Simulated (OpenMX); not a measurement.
# HfN (Fm-3m) in OpenMX: reference runs

How does HfN come out in PBE? The cell is run as given and disturbed.

Everything below comes from runs of OpenMX 3.8.5. Logs are shortened: lines on timing, memory, paths and dates and some standing lists are left out, and cuts for length are marked.

**1. The structure**

Symmetry: Fm-3m, No. 225, cubic system. The conventional cell has a = 4.512 Å, b = 4.512 Å, c = 4.512 Å, α = 90.00°, β = 90.00°, γ = 90.00°. Hf (site symmetry m-3m) is surrounded by 6 N at 2.26 Å. N (site symmetry m-3m) is surrounded by 6 Hf at 2.26 Å.

**2. Single point, PBE**

File HfN.dat:

```
System.CurrrentDirectory             ./
System.Name                          HfN
DATA.PATH                            ./DFT_DATA13
level.of.stdout                      1
level.of.fileout                     0
Species.Number                       2
<Definition.of.Atomic.Species
  Hf  Hf7.0-s3p2d2f1         Hf_PBE13
  N   N6.0-s2p2d1            N_PBE13
Definition.of.Atomic.Species>

Atoms.Number                         2
Atoms.SpeciesAndCoordinates.Unit     FRAC
<Atoms.SpeciesAndCoordinates
    1  Hf    0.0000000000    0.0000000000    0.0000000000   6.000  6.000
    2  N     0.5000000000    0.5000000000    0.5000000000   2.500  2.500
Atoms.SpeciesAndCoordinates>

Atoms.UnitVectors.Unit               Ang
<Atoms.UnitVectors
     0.0000000000    2.2560000000    2.2560000000
     2.2560000000    0.0000000000    2.2560000000
     2.2560000000    2.2560000000    0.0000000000
Atoms.UnitVectors>

scf.XcType                           GGA-PBE
scf.SpinPolarization                 off
scf.ElectronicTemperature            580.226
scf.energycutoff                     400.0
scf.maxIter                          100
scf.EigenvalueSolver                 band
scf.Kgrid                            11 11 11
scf.Mixing.Type                      rmm-diisk
scf.Init.Mixing.Weight               0.05
scf.Min.Mixing.Weight                0.001
scf.Max.Mixing.Weight                0.3
scf.Mixing.History                   25
scf.Mixing.StartPulay                8
scf.criterion                        1.0e-8
scf.stress.tensor                    on
MD.Type                              nomd
```

Potentials or basis: OpenMX 2013 PBE set, Hf7.0-s3p2d2f1, N6.0-s2p2d1, grid cutoff 400 Ry.

On the command line:

```bash
openmx HfN.dat -nt 1 > HfN.std
```

HfN.out:

```text
Required cutoff energy (Ryd) for 3D-grids = 400.0000
      Used cutoff energy (Ryd) for 3D-grids = 417.0471, 417.0471, 417.0471
  Num. of grids of a-, b-, and c-axes = 32, 32, 32

  Num.Grid1.    32
  Num.Grid2.    32
  Num.Grid3.    32

  Cell_Volume =    154.968628302677 (Bohr^3)
  GridVol     =      0.004729267221 (Bohr^3)
  Cell vectors (bohr) of the grid cell (gtv)
    gtv_a =  0.000000000000,  0.133225682195,  0.133225682195
    gtv_b =  0.133225682195,  0.000000000000,  0.133225682195
    gtv_c =  0.133225682195,  0.133225682195,  0.000000000000
    |gtv_a| =  0.188409566616
    |gtv_b| =  0.188409566616
    |gtv_c| =  0.188409566616

***********************************************************

***********************************************************
                  SCF history at MD= 1
***********************************************************

   SCF=   1  NormRD=  1.000000000000  Uele= -17.128884599674
   SCF=   2  NormRD=  1.785320059336  Uele= -17.101742439869
   SCF=   3  NormRD=  1.719103312346  Uele= -17.096835760766
   SCF=   4  NormRD=  0.856454156022  Uele= -17.039491234915
   SCF=   5  NormRD=  0.383122951553  Uele= -17.018047548354
   SCF=   6  NormRD=  0.269282044812  Uele= -17.021512776470
   SCF=   7  NormRD=  0.192789922887  Uele= -17.031253881715
   SCF=   8  NormRD=  0.133242390225  Uele= -17.037498930166
   SCF=   9  NormRD=  0.005367473393  Uele= -17.045871631759
   SCF=  10  NormRD=  0.004515067389  Uele= -17.042860146806
   SCF=  11  NormRD=  0.000192074035  Uele= -17.043050142911
   SCF=  12  NormRD=  0.000021420315  Uele= -17.043107010846
   SCF=  13  NormRD=  0.000000704628  Uele= -17.043095754465
   SCF=  14  NormRD=  0.000000069174  Uele= -17.043095943884
   SCF=  15  NormRD=  0.000000006077  Uele= -17.043095962441
   SCF=  16  NormRD=  0.000000001038  Uele= -17.043095965088

***********************************************************
        Total energy (Hartree) at MD = 1
***********************************************************

  Uele.        -17.043095965088

  Ukin.         22.437616322532
  UH0.       -1107.704181525887
  UH1.           0.027291857860
  Una.         -25.404714312067
  Unl.          -1.695643070898
  Uxc0.         -7.320750890326
  Uxc1.         -7.320750890326
  Ucore.      1062.919408257898
  Uhub.          0.000000000000
  Ucs.           0.000000000000
[... 113 lines left out ...]
                    Up spin      Down spin     Sum           Diff
      1   Hf      5.674254789  5.674254789  11.348509578   0.000000000
      2    N      2.825745211  2.825745211   5.651490422   0.000000000

 Sum of MulP: up   =     8.50000 down          =     8.50000
              total=    17.00000 ideal(neutral)=    17.00000

  Decomposed Mulliken populations

    1   Hf          Up spin      Down spin     Sum           Diff
            multiple
  s           0    1.001266508  1.001266508   2.002533016   0.000000000
   sum over m      1.001266508  1.001266508   2.002533016   0.000000000
  s           1    0.166442433  0.166442433   0.332884866   0.000000000
   sum over m      0.166442433  0.166442433   0.332884866   0.000000000
  s           2    0.020030930  0.020030930   0.040061859   0.000000000
   sum over m      0.020030930  0.020030930   0.040061859   0.000000000
   sum over m+mul  1.187739871  1.187739871   2.375479742   0.000000000
  px          0    0.998704375  0.998704375   1.997408749   0.000000000
  py          0    0.998704368  0.998704368   1.997408737   0.000000000
  pz          0    0.998704377  0.998704377   1.997408755   0.000000000
   sum over m      2.996113120  2.996113120   5.992226241   0.000000000
  px          1    0.062222007  0.062222007   0.124444015   0.000000000
  py          1    0.062221760  0.062221760   0.124443521   0.000000000
  pz          1    0.062221721  0.062221721   0.124443443   0.000000000
   sum over m      0.186665489  0.186665489   0.373330978   0.000000000
   sum over m+mul  3.182778610  3.182778610   6.365557219   0.000000000
  d3z^2-r^2   0    0.209546708  0.209546708   0.419093415   0.000000000
  dx^2-y^2    0    0.209546818  0.209546818   0.419093635   0.000000000
  dxy         0    0.237605615  0.237605615   0.475211230   0.000000000
  dxz         0    0.237605891  0.237605891   0.475211783   0.000000000
  dyz         0    0.237607065  0.237607065   0.475214130   0.000000000
   sum over m      1.131912097  1.131912097   2.263824194   0.000000000
  d3z^2-r^2   1    0.003827798  0.003827798   0.007655596   0.000000000
  dx^2-y^2    1    0.003827783  0.003827783   0.007655567   0.000000000
  dxy         1   -0.007858882 -0.007858882  -0.015717763   0.000000000
  dxz         1   -0.007858890 -0.007858890  -0.015717779   0.000000000
  dyz         1   -0.007858877 -0.007858877  -0.015717753   0.000000000
   sum over m     -0.015921067 -0.015921067  -0.031842133   0.000000000
   sum over m+mul  1.115991030  1.115991030   2.231982061   0.000000000
  f5z^2-3r^2  0    0.036566028  0.036566028   0.073132055   0.000000000
  f5xz^2-xr^2 0    0.025297122  0.025297122   0.050594245   0.000000000
  f5yz^2-yr^2 0    0.025297252  0.025297252   0.050594505   0.000000000
  fzx^2-zy^2  0    0.018535949  0.018535949   0.037071898   0.000000000
  fxyz        0    0.022439607  0.022439607   0.044879213   0.000000000
  fx^3-3*xy^2 0    0.029804657  0.029804657   0.059609315   0.000000000
  f3yx^2-y^3  0    0.029804663  0.029804663   0.059609326   0.000000000
   sum over m      0.187745278  0.187745278   0.375490556   0.000000000
   sum over m+mul  0.187745278  0.187745278   0.375490556   0.000000000

    2    N          Up spin      Down spin     Sum           Diff
            multiple
  s           0    0.826073194  0.826073194   1.652146388   0.000000000
   sum over m      0.826073194  0.826073194   1.652146388   0.000000000
  s           1    0.003972258  0.003972258   0.007944517   0.000000000
   sum over m      0.003972258  0.003972258   0.007944517   0.000000000
   sum over m+mul  0.830045452  0.830045452   1.660090904   0.000000000
  px          0    0.658483882  0.658483882   1.316967764   0.000000000
  py          0    0.658483998  0.658483998   1.316967995   0.000000000
  pz          0    0.658484022  0.658484022   1.316968043   0.000000000
   sum over m      1.975451901  1.975451901   3.950903803   0.000000000
  px          1   -0.002617034 -0.002617034  -0.005234069   0.000000000
  py          1   -0.002617043 -0.002617043  -0.005234086   0.000000000
  pz          1   -0.002617045 -0.002617045  -0.005234091   0.000000000
   sum over m     -0.007851123 -0.007851123  -0.015702246   0.000000000
   sum over m+mul  1.967600778  1.967600778   3.935201557   0.000000000
  d3z^2-r^2   0    0.003083832  0.003083832   0.006167665   0.000000000
  dx^2-y^2    0    0.003083834  0.003083834   0.006167668   0.000000000
  dxy         0    0.007310409  0.007310409   0.014620819   0.000000000
  dxz         0    0.007310425  0.007310425   0.014620850   0.000000000
  dyz         0    0.007310480  0.007310480   0.014620959   0.000000000
   sum over m      0.028098981  0.028098981   0.056197961   0.000000000
   sum over m+mul  0.028098981  0.028098981   0.056197961   0.000000000

***********************************************************
       xyz-coordinates (Ang) and forces (Hartree/Bohr)
***********************************************************

<coordinates.forces
  2
    1    Hf     0.00000   0.00000   0.00000   0.000000000291 -0.000000000000  0.000000000000
    2     N     2.25600   2.25600   2.25600  -0.000000000290  0.000000000000 -0.000000000000
coordinates.forces>

***********************************************************
       Fractional coordinates of the final structure
***********************************************************

     1     Hf     0.00000000000000   0.00000000000000   0.00000000000000
     2      N     0.50000000000000   0.50000000000000   0.50000000000000
```

HfN.std:

```text
*******************************************************
 Welcome to OpenMX   Ver. 3.8.5
 Copyright (C), 2002-2014, T. Ozaki
 OpenMX comes with ABSOLUTELY NO WARRANTY.
 This is free software, and you are welcome to
 redistribute it under the constitution of the GNU-GPL.
*******************************************************
[... 216 lines left out ...]
  Uzs   =       0.000000000000
  Uzo   =       0.000000000000
  Uef   =       0.000000000000
  UvdW  =       0.000000000000
  Utot  =     -64.061724251213

*******************************************************
             MD or geometry opt. at MD = 1
*******************************************************

outputting data on grids to files...

The calculation was normally finished.
```

Run time: 6.5 min. Hardware: 1 thread of Intel Xeon 6975P-C (Granite Rapids), shared host; peak memory 0.73 GiB.

What came out:

| Quantity | Value |
| --- | --- |
| Free energy | -1743.2147 eV |
| Pressure | 5.1 GPa |
| Band gap on the k mesh | none (metal or under the smearing width) |
| Mulliken charges | Hf +0.65; N -0.65 e |

Caveat: Mulliken charges move with the basis; the basis of atomic orbitals isn't converged, which shifts pressures, moduli and gaps. Spin-orbit coupling is left out, which matters for the levels of Hf.

(Continued in part 2 of 2.)
